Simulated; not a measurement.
# Ba: PBE against r²SCAN

Computed with an electronic-structure code (plane waves, PAW, scalar-relativistic; cutoff 420 eV, 500 eV for r²SCAN). Each structure is relaxed under each functional. Temperature and zero-point effects are left out. The comparison covers the computed candidates alone. For metals, differences of a few meV/atom aren't resolved.

Listed are the named types that both functionals hold; other structures are left out. PBE gives, over the bcc type:

```tsv
type	V (Å³/atom)	ΔE (meV/atom)	gap on mesh (eV)
bcc	63.18	0	0.00
hcp	63.57	14	0.00
fcc	63.85	17	0.00
samarium (9R)	63.92	17	0.00
dhcp	64.09	18	0.00
beta-tungsten (A15)	64.34	46	0.00
omega	64.01	53	0.00
beta-tin	60.27	173	0.00
simple hexagonal	62.28	175	0.00
simple cubic	61.47	304	0.00
diamond	56.56	953	0.00
```

Task: At what pressure would beta-tin replace bcc, taking ΔE/ΔV?

Result: ΔE = 173 meV/atom over ΔV = 2.91 Å³/atom gives 9.5 GPa, ignoring compression.

Task: What changes under r²SCAN?

Result: The same types give:

```tsv
type	V (Å³/atom)	ΔE (meV/atom)	gap on mesh (eV)
bcc	65.04	0	0.00
hcp	66.21	33	0.00
fcc	66.99	34	0.00
samarium (9R)	66.72	35	0.00
dhcp	66.80	35	0.00
beta-tungsten (A15)	66.69	50	0.00
omega	66.36	58	0.00
beta-tin	59.85	130	0.00
simple hexagonal	61.85	141	0.00
simple cubic	59.98	239	0.00
diamond	54.21	857	0.00
```

The bcc type stays lowest. The change from bcc to beta-tin moves to 4 GPa, from 9.5. Volumes change by +1.8 % on average, the fcc type by +4.9 %.

Wall-clock times, where recorded: PBE cell relaxation (46 runs), 1.4 s to 17 min each; r2SCAN cell relaxation (29 runs), 6.8 s to 5 min each. They ran on 1 to 4 threads of various Arm Neoverse and Intel Xeon processors (where recorded). This isn't a like-for-like benchmark. Some hosts were shared with other jobs. The program was a development build.
